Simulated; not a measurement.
# Nb: what changed settings do

The reference input for the program (plane-wave DFT with PAW):

```yaml
crystal:
  lattice:
    - [-1.6588161896, 1.6588161896, 1.6588161896]
    - [1.6588161896, -1.6588161896, 1.6588161896]
    - [1.6588161896, 1.6588161896, -1.6588161896]
  atoms:
    - { symbol: Nb, position: [0.0, 0.0, 0.0] }
basis:
  ecutwfc: 420
kpoints:
  mp_grid: { grid: [10, 10, 10] }
hamiltonian:
  xc: pbe
scf:
  occupations: { method: gaussian, width: 0.1 }
output:
  forces: true
  stress: true
  eigenvalues: true
```

Command:

```bash
dft run input.yaml --threads 1 --pin off --max-ram 1331MiB --backend cpu --events-out ev --progress --plain --runs-dir out
```

The run converges in 6 SCF iterations on 47 irreducible k-points: pressure -0.84 GPa, no gap.

Settings here are deliberately varied, not converged. Each trial's input is given as a difference from the reference's; energies are extrapolated to zero smearing where there is one, and pressure is positive in compression. Charged cells sit in a uniform background, and their pressures hang on that convention.

**Question.** Trial 1:

```diff
-basis:
-  ecutwfc: 420
+basis: {}
 kpoints:
-  mp_grid: { grid: [10, 10, 10] }
+  mp_grid: { grid: [3, 8, 8] }
 scf:
+  mixing: { preconditioner: local_kerker, globalisation: backtrack }
+  max_iter: 70
+relax:
+  adjacent_minimum: "off"
+  f_tol: -0.01
```

How does this run end?

**Answer.** The program refuses the input:

```text
Error: invalid value for `relax.f_tol`: must be finite and > 0; got -0.01 eV/Å
```

Next try, with these keys changed back:

```diff
-relax:
-  adjacent_minimum: "off"
-  f_tol: -0.01
```

The run converges in 5 SCF iterations on 57 irreducible k-points: energy 135 meV per atom below the reference, pressure -3.47 GPa, no gap. It warns that the mesh lowers the symmetry.

**Question.** Trial 2:

```diff
 crystal:
+  symmetry: { detect: true }
 basis:
+  ecutrho_ratio: 8
 kpoints:
-  mp_grid: { grid: [10, 10, 10] }
+  mp_grid: { kspacing: 0.95 }
 scf:
-  occupations: { method: gaussian, width: 0.1 }
+  occupations: { method: gaussian, width: 0.34 }
+  algorithm: direct_min
+  max_iter: 80
+  convergence: { dr2_threshold: "1e-4 eV" }
 output:
+  polarization: {}
```

How does this run end?

**Answer.** The program refuses the input:

```text
Error: output.polarization with scf.occupations: <smearing|tetrahedron|explicit> — the Berry phase is that of a manifold of filled bands, the same in number at every k-point — a smearing, tetrahedron or explicit fill defines no such manifold; use scf.occupations.method: fixed on an insulating deck
```

Next try, with these keys changed back:

```diff
 scf:
-  occupations: { method: gaussian, width: 0.34 }
+  occupations: { method: gaussian, width: 0.1 }
```

The message stays the same; the change is kept.

**Question.** Trial 3:

```diff
+total_charge: 13
 scf:
+  max_iter: 100
```

What happens?

**Answer.** The program refuses the input:

```text
Error: inconsistent input (total_charge): 13 leaves 0.000 electrons of the 13 valence electrons — a charged cell must keep at least one electron
```

**Question.** Trial 4:

```diff
 basis:
+  xc_grid: 2
 kpoints:
+  band_path: { path: [VBM, CBM], npoints: 5 }
 hamiltonian:
-  xc: pbe
+  xc: pbe+u
 scf:
-  occupations: { method: gaussian, width: 0.1 }
+  occupations: { method: gaussian, width: 0.0056 }
+  n_extra_bands: 1
+  max_iter: 80
+  convergence: { dr2_threshold: "1e-7 eV" }
```

What happens?

**Answer.** The program refuses the input:

```text
Error: YAML parse error: error: line 15 column 7: hamiltonian.xc: unknown variant `pbe+u`, expected one of `lda`, `lda-pw`, `pw92`, `pbe`, `pbesol`, `rpbe`, `revpbe`, `blyp`, `pbe0`, `revpbe0`, `b3lyp`, `b3lyp5`, `hse06`, `wpbeh`, `hiss`, `lc_wpbe`, `cam_b3lyp`, `hf`, `r2scan` …
```

Next try, with these keys changed back:

```diff
 hamiltonian:
-  xc: pbe+u
+  xc: pbe
```

The run converges in 6 SCF iterations on 47 irreducible k-points: energy 1.11 meV per atom below the reference, pressure -0.81 GPa, no gap. It warns that the SCF threshold is loose for the stress.

**Question.** Trial 5 (volume scaled):

```diff
 crystal:
   lattice:
-    - [-1.6588161896, 1.6588161896, 1.6588161896]
-    - [1.6588161896, -1.6588161896, 1.6588161896]
-    - [1.6588161896, 1.6588161896, -1.6588161896]
+    - [-1.8196571812, 1.8196571812, 1.8196571812]
+    - [1.8196571812, -1.8196571812, 1.8196571812]
+    - [1.8196571812, 1.8196571812, -1.8196571812]
 kpoints:
-  mp_grid: { grid: [10, 10, 10] }
+  mp_grid: { kspacing: 0.41 }
 scf:
+  lower_state_search: standard
```

What happens?

**Answer.** The run converges in 6 SCF iterations on 16 irreducible k-points: energy 692 meV per atom above the reference, pressure -27.50 GPa, no gap.

**Question.** Trial 6 (strained):

```diff
 crystal:
   lattice:
-    - [-1.6588161896, 1.6588161896, 1.6588161896]
-    - [1.6588161896, -1.6588161896, 1.6588161896]
-    - [1.6588161896, 1.6588161896, -1.6588161896]
+    - [-1.7004058421, 1.7579848828, 1.7386817175]
+    - [1.5853018498, -1.6855332686, 1.551126111]
+    - [1.6444659084, 1.6295933348, -1.6662301033]
 scf:
+  eigensolver: { kind: davidson }
+  max_iter: 98
```

What does the program give?

**Answer.** The run converges in 6 SCF iterations on 504 irreducible k-points: energy 4.93 meV per atom above the reference, pressure 2.13 GPa, no gap.

**Question.** Trial 7:

```diff
 kpoints:
-  mp_grid: { grid: [10, 10, 10] }
+  mp_grid: { grid: [2, 2, 2] }
```

What happens?

**Answer.** The run converges in 6 SCF iterations on 3 irreducible k-points: energy 1.02 eV per atom below the reference, pressure -21.77 GPa, no gap.

**Question.** Trial 8:

```diff
 kpoints:
-  mp_grid: { grid: [10, 10, 10] }
+  mp_grid: { grid: [6, 6, 6], shift: [0, 0, 0.5] }
```

How does this run end?

**Answer.** The run converges in 6 SCF iterations on 42 irreducible k-points: energy 33.2 meV per atom below the reference, pressure -1.06 GPa, no gap. It warns that the mesh lowers the symmetry.

**Question.** Trial 9:

```diff
 crystal:
   atoms:
-    - { symbol: Nb, position: [0.0, 0.0, 0.0] }
+    - { symbol: Nb, position: [0.0, 0.0, 0.0], spin: 5.0 }
 hamiltonian:
+  dispersion: d3bj
 scf:
+  lower_state_search: "off"
 output:
+  populations: true
+magnetization:
+  spin_polarized: true
+  magnetic_field: 10
```

What does the program give?

**Answer.** The run converges in 18 SCF iterations on 47 irreducible k-points: pressure -7.51 GPa, no gap, cell moment 0.00 μB (in the typed magnetic field). It warns that the starting moments were lost.

**Question.** Trial 10:

```diff
-basis:
-  ecutwfc: 420
+basis: {}
 kpoints:
-  mp_grid: { grid: [10, 10, 10] }
+  mp_grid: { grid: [1, 8, 3] }
 hamiltonian:
-  xc: pbe
+  xc: pw91
+  pseudopotentials: { kind: nc }
 scf:
+  algorithm: fast
+  max_iter: 57
+md:
+  timestep: 3.0
+  n_steps: 4
+  ensemble: nve
+  temperature: 300
+  initial_velocities: maxwell_boltzmann
+  seed: 73
```

What does the program give?

**Answer.** The program refuses the input:

```text
Error: YAML parse error: error: line 12 column 7: hamiltonian.xc: unknown variant `pw91`, expected one of `lda`, `lda-pw`, `pw92`, `pbe`, `pbesol`, `rpbe`, `revpbe`, `blyp`, `pbe0`, `revpbe0`, `b3lyp`, `b3lyp5`, `hse06`, `wpbeh`, `hiss`, `lc_wpbe`, `cam_b3lyp`, `hf`, `r2scan` …
```

Next try, with these keys changed back:

```diff
 hamiltonian:
-  xc: pw91
+  xc: pbe
```

The program refuses the input:

```text
Error: YAML parse error: error: line 16 column 14: unknown variant `fast`, expected one of auto, density_mixing, direct_min
```

Next try, with these keys changed back:

```diff
 scf:
-  algorithm: fast
```

The program refuses the input:

```text
Error: invalid value for `md.ensemble`: nve and nvt_nose_hoover need at least two atoms in the cell (they keep the centre of mass at rest, so a single atom cannot move); use nvt_langevin, with a temperature, from initial_velocities: zero and with no initial_site_velocities for a single mobile atom, or add a second atom that is free
```

Next try, with these keys changed back:

```diff
-md:
-  timestep: 3.0
-  n_steps: 4
-  ensemble: nve
-  temperature: 300
-  initial_velocities: maxwell_boltzmann
-  seed: 73
```

The run converges in 7 SCF iterations on 13 irreducible k-points: at 1116 eV, the cutoff that these potentials take when none is typed, pressure 23.00 GPa, no gap. It warns that the mesh lowers the symmetry.

**Question.** Trial 11 (strained):

```diff
 crystal:
   lattice:
-    - [-1.6588161896, 1.6588161896, 1.6588161896]
-    - [1.6588161896, -1.6588161896, 1.6588161896]
-    - [1.6588161896, 1.6588161896, -1.6588161896]
+    - [-1.7710791617, 1.726418895, 1.6690142238]
+    - [1.8931500904, -1.6497050006, 1.7143712581]
+    - [1.6295885108, 1.5082143497, -1.5923003294]
 kpoints:
-  mp_grid: { grid: [10, 10, 10] }
+  mp_grid: { grid: [4, 4, 4] }
 scf:
-  occupations: { method: gaussian, width: 0.1 }
+  occupations: { method: methfessel_paxton }
```

What does the program give?

**Answer.** The run converges in 5 SCF iterations on 36 irreducible k-points: energy 46.2 meV per atom above the reference, pressure -5.61 GPa, no gap.

**Question.** Trial 12:

```diff
-basis:
-  ecutwfc: 420
+basis: {}
 hamiltonian:
+  pseudopotentials: { kind: nc }
```

How does this run end?

**Answer.** The run converges in 6 SCF iterations on 47 irreducible k-points: at 1116 eV, the cutoff that these potentials take when none is typed, pressure -0.82 GPa, no gap.